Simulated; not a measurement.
Space group R-3m:H (No. 166). a = 3.996 Å, b = 3.996 Å, c = 20.892 Å, α = 90.00°, β = 90.00°, γ = 120.00°
```csv
atom,site,symmetry,x,y,z
Na,3b,-3m,0.6667,0.3333,0.8333
In,3a,-3m,0.0000,0.0000,0.0000
Se,6c,3m,0.3333,0.6667,0.9261
```

Equation of state of this NaInSe2 structure (not necessarily the ground state), with shape and atoms relaxed at each volume where symmetry leaves them free. These are results of an electronic-structure code, DFT r2SCAN, scalar-relativistic, plane waves, PAW, not measurements.

Cutoff 500 eV; k points 9×9×9 on the computed 4-atom cell (Γ-centred); Gaussian smearing, width 0.02 eV; no spin polarisation.

```csv
V (Å³/atom),E − E(largest V) (meV/atom),P (GPa),gap on mesh (eV)
22.632,2.65,3.04,1.60
23.354,-7.25,1.39,1.59
24.076,-10.30,0.00,1.59
24.799,-7.57,-1.21,1.58
25.521,0.00,-2.17,1.47
```

Problem. Fit a third-order Birch–Murnaghan equation to E(V).

Solution. V0 = 24.08 Å³/atom, B0 = 43 GPa, B0' = 4.8.

Wall-clock times with 4 atoms in the input, where recorded: r2SCAN fixed-volume relaxation (4 runs), 56 to 69 s each; r2SCAN cell relaxation, 1.7 min. They ran on one thread (processor not recorded). The times give a sense of scale, and aren't a controlled comparison. The program was a development build.
